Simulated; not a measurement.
# SnO: Cu interstitial

Computed with an electronic-structure code, DFT PBE, scalar-relativistic, plane waves, PAW. (420 eV cutoff, 3×3×3 k-mesh, Gaussian smearing of 0.02 eV, collinear spin)

Host crystal, relaxed:

```xyz
4
Lattice="3.8683 0.0000 0.0000 0.0000 3.8683 0.0000 0.0000 0.0000 5.0662" Properties=species:S:1:pos:R:3 pbc="T T T"
Sn    0.0000    1.9341    1.1590
Sn    1.9341    0.0000    3.9072
O     1.9341    1.9341    0.0000
O     0.0000    0.0000    0.0000
```

Supercell of 32 atoms, rows in host cell vectors: 2 0 1; -2 0 1; 0 -2 -1. Atoms relax at the host's cell, keeping the symmetry that the supercell leaves at the site. The cell is small, so energies carry finite-size errors of tenths of an eV. The host's Kohn–Sham gap is 0.49 eV.

Starting moments were lost in some runs.

Defect: Cu interstitial, charge 0.

Command:

```bash
dft run input.yaml --threads 4 --pin off --max-ram 10240MiB --backend cpu --events-out ev --progress --plain --runs-dir out
```

The input:

```yaml
crystal:
  lattice:
    - [7.7365256449, 0.0, 5.0662400534]
    - [-7.7365256449, 0.0, 5.0662400534]
    - [0.0, -7.7365256449, -5.0662400534]
  atoms:
    - { symbol: Sn, position: [0.9893878446, 0.4893878446, 0.25] }
    - { symbol: Sn, position: [0.2393878446, 0.7393878446, 0.75] }
    - { symbol: Sn, position: [0.2393878446, 0.2393878446, 0.25] }
    - { symbol: Sn, position: [0.7393878446, 0.7393878446, 0.25] }
    - { symbol: Sn, position: [0.9893878446, 0.9893878446, 0.75] }
    - { symbol: Sn, position: [0.4893878446, 0.4893878446, 0.75] }
    - { symbol: Sn, position: [0.4893878446, 0.9893878446, 0.25] }
    - { symbol: Sn, position: [0.7393878446, 0.2393878446, 0.75] }
    - { symbol: Sn, position: [0.5106121554, 0.7606121554, 0.5] }
    - { symbol: Sn, position: [0.7606121554, 0.0106121554, 1.0] }
    - { symbol: Sn, position: [0.7606121554, 0.5106121554, 0.5] }
    - { symbol: Sn, position: [0.2606121554, 0.0106121554, 0.5] }
    - { symbol: Sn, position: [0.5106121554, 0.2606121554, 1.0] }
    - { symbol: Sn, position: [0.0106121554, 0.7606121554, 1.0] }
    - { symbol: Sn, position: [0.0106121554, 0.2606121554, 0.5] }
    - { symbol: Sn, position: [0.2606121554, 0.5106121554, 1.0] }
    - { symbol: O, position: [0.0, 0.25, 0.25] }
    - { symbol: O, position: [0.25, 0.5, 0.75] }
    - { symbol: O, position: [0.25, 1.0, 0.25] }
    - { symbol: O, position: [0.75, 0.5, 0.25] }
    - { symbol: O, position: [0.0, 0.75, 0.75] }
    - { symbol: O, position: [0.5, 0.25, 0.75] }
    - { symbol: O, position: [0.5, 0.75, 0.25] }
    - { symbol: O, position: [0.75, 0.0, 0.75] }
    - { symbol: O, position: [0.25, 0.25, 0.5] }
    - { symbol: O, position: [0.5, 0.5, 1.0] }
    - { symbol: O, position: [0.5, 0.0, 0.5] }
    - { symbol: O, position: [0.0, 0.5, 0.5] }
    - { symbol: O, position: [0.25, 0.75, 1.0] }
    - { symbol: O, position: [0.75, 0.25, 1.0] }
    - { symbol: O, position: [0.75, 0.75, 0.5] }
    - { symbol: O, position: [0.0, 0.0, 1.0] }
    - { symbol: Cu, position: [0.25, 0.25, 0.0], spin: 2.0 }
  host:
    lattice:
      - [3.8682628224, 0.0, 0.0]
      - [0.0, 3.8682628224, 0.0]
      - [0.0, 0.0, 5.0662400534]
    atoms:
      - { symbol: Sn, position: [0.0, 0.5, 0.2287756892] }
      - { symbol: Sn, position: [0.5, 0.0, 0.7712243108] }
      - { symbol: O, position: [0.5, 0.5, 0.0] }
      - { symbol: O, position: [0.0, 0.0, 0.0] }
basis:
  ecutwfc: 420
  xc_grid: 2
kpoints:
  mp_grid: { grid: [3, 3, 3], shift: [0.0, 0.0, 0.0] }
hamiltonian:
  xc: pbe
scf:
  occupations: { method: gaussian, width: 0.02 }
output:
  forces: true
  stress: false
  eigenvalues: true
  populations: true
  charged_corrections:
    defect_position: [0.25, 0.25, 0.0]
    epsilon: [[22.126, 0.0, 0.0], [0.0, 22.126, 0.0], [0.0, 0.0, 11.7743]]
  write_density: true
  write_potential: true
  elf: true
  volumetric_format: npy
magnetization:
  spin_polarized: true
relax:
  adjacent_minimum: "off"
  f_tol: 0.025
  max_steps: 45
```

From the output:

```
Warning: RAYON_NUM_THREADS=4 ignored (pool sized by the plan → 4); use --threads N
Crystal: 33 atoms, lattice volume = 606.468 Å³
Basis set: ecut = 420 eV, 11877 PW (Γ), exchange–correlation on 128×128×128 points (8 copies of the dense FFT grid, shifted against one another)
Bands: 205, of which v1, the nominal top of the filled ones, is band 170 counted from 1 (169 counted from 0)
Symmetry: 8 space group operations
Space group: I-42m (ITA 121), of the structure as read, at distance tolerance 8.5e-5 Å
k-points: 6 of 27 (time reversal used)
relax step   1: F+E_penalty+E_count = -112089.54063256 eV  Δ(F+E_penalty+E_count) = +0.000e0 eV  max|allowed force component| = 1.694e0 eV/Å  Δτ_max = 0.0000 Å
relax step   2: F+E_penalty+E_count = -112090.22176270 eV  Δ(F+E_penalty+E_count) = -6.811e-1 eV  max|allowed force component| = 5.271e-1 eV/Å  Δτ_max = 0.1579 Å
relax step   3: F+E_penalty+E_count = -112090.36980322 eV  Δ(F+E_penalty+E_count) = -1.480e-1 eV  max|allowed force component| = 2.046e-1 eV/Å  Δτ_max = 0.0957 Å
relax step   4: F+E_penalty+E_count = -112090.40352751 eV  Δ(F+E_penalty+E_count) = -3.372e-2 eV  max|allowed force component| = 6.542e-2 eV/Å  Δτ_max = 0.0665 Å
relax step   5: F+E_penalty+E_count = -112090.41456664 eV  Δ(F+E_penalty+E_count) = -1.104e-2 eV  max|allowed force component| = 6.148e-2 eV/Å  Δτ_max = 0.0449 Å
relax step   6: F+E_penalty+E_count = -112090.43475348 eV  Δ(F+E_penalty+E_count) = -2.019e-2 eV  max|allowed force component| = 1.022e-1 eV/Å  Δτ_max = 0.1108 Å
relax step   7: F+E_penalty+E_count = -112090.45532133 eV  Δ(F+E_penalty+E_count) = -2.057e-2 eV  max|allowed force component| = 9.304e-2 eV/Å  Δτ_max = 0.1169 Å
relax step   8: F+E_penalty+E_count = -112090.45114751 eV  Δ(F+E_penalty+E_count) = +4.174e-3 eV  max|allowed force component| = 1.054e-1 eV/Å  Δτ_max = 0.0875 Å
relax step   9: F+E_penalty+E_count = -112090.46708240 eV  Δ(F+E_penalty+E_count) = -1.176e-2 eV  max|allowed force component| = 4.420e-2 eV/Å  Δτ_max = 0.0396 Å
relax step  10: F+E_penalty+E_count = -112090.46850974 eV  Δ(F+E_penalty+E_count) = -1.427e-3 eV  max|allowed force component| = 1.205e-2 eV/Å  Δτ_max = 0.0135 Å
SCF converged after 8 iterations
Free energy (F): -112090.468510 eV
E sigma→0 (E₀):  -112090.466756 eV
Fermi energy:    10.283993 eV
```

The relaxation gained 0.93 eV in 10 steps. It took 6.2 min on 4 threads of Intel(R) Xeon(R) 6975P-C (Granite Rapids), with other jobs on the host, peak memory 3.1 GiB.